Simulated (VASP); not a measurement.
Crystal: Au2S.

```
S Au
1.0
     5.27398    0.00000    0.00000
     0.00000    5.27398    0.00000
     0.00000    0.00000    5.27398
S Au
2 4
Direct
  0.00000 0.00000 0.00000
  0.50000 0.50000 0.50000
  0.25000 0.25000 0.75000
  0.75000 0.25000 0.25000
  0.25000 0.75000 0.25000
  0.75000 0.75000 0.75000
```

The cell comes from a database or a generator and needn't be the stable form of this composition.

| Property | Result |
| --- | --- |
| Program | VASP 6.6.1 |
| Task | relaxation of cell and atoms |
| Functional | PBE |
| Potentials or basis | VASP PAW PBE potentials, release 64 (S, Au) |
| Cutoff | 600 eV |
| k mesh | 6 × 6 × 6 |
| Occupations | gaussian, width 0.02 eV |
| Spin | no spin polarisation |

At the start: pressure 2.1 GPa; volume 24.45 Å³/atom.

Question: Where does the relaxation end?

Answer: Over 3 steps the energy falls by 4.6 meV/atom and the volume is 25.16 Å³/atom (+2.9 %); space group Pn-3m (No. 224, to 0.05 Å).

The path:
```tsv
step	energy change (eV)	largest force (eV/Å)	pressure (GPa)	volume (Å³)
1	0.0000	0.0000	2.13	146.70
2	-0.0173	0.0000	-1.18	153.69
3	-0.0275	0.0000	0.00	150.97
```

Final structure:
```
S Au
1.0
     5.32469    0.00000    0.00000
     0.00000    5.32469    0.00000
     0.00000    0.00000    5.32469
S Au
2 4
Cartesian
  0.0000 0.0000 0.0000
  2.6623 2.6623 2.6623
  1.3312 1.3312 3.9935
  3.9935 1.3312 1.3312
  1.3312 3.9935 1.3312
  3.9935 3.9935 3.9935
```

Run time: the PBE cell relaxation behind this (6 atoms in its input) needed 4.7 min (wall time) on one MPI rank of Intel Xeon Platinum 8488C (Sapphire Rapids). The command was `mpirun -np 1 vasp_std > vasp.out`. The host was shared with other jobs.
